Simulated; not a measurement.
AlIr:

```xyz
2
Lattice="2.9946 0.0000 0.0000 0.0000 2.9946 0.0000 0.0000 0.0000 2.9946" Properties=species:S:1:pos:R:3 pbc="T T T"
Ir    1.4973    1.4973    1.4973
Al    0.0000    0.0000    0.0000
```

The cell comes from a database or a generator and needn't be the stable form of this composition.

Base run:

- Program: an electronic-structure code
- Functional: PBEsol
- Potentials or basis: built-in PAW
- Cutoff: 420 eV (not typed: the program's choice for these potentials)
- k mesh: 9 × 9 × 9
- Occupations: fermi-dirac, width 0.05 eV
- Spin: no spin polarisation

Its results: band gap on the k mesh none (metal or under the smearing width); pressure -1.5 GPa.

The run is repeated on the same cell with these changes: functional from PBEsol to LDA. What comes out?

Band gap on the k mesh none (metal or under the smearing width); pressure -6.4 GPa.

LDA binds more tightly than PBEsol, so the same cell stands under less pressure.

Caveats: spin-orbit coupling is left out, which moves the levels of the heavy elements; the PAW data sets come from PBE, with cores solved anew for the run's functional, which leaves a small shift of forces and pressure.

Wall times with 2 atoms in the input: PBEsol band structure, 1.1 s; LDA band structure, 1.9 s. They ran on 2 threads of Intel Xeon at 2.7 GHz. The times give a sense of scale, and aren't a controlled comparison. The hosts were shared with other jobs. The program was a development build.
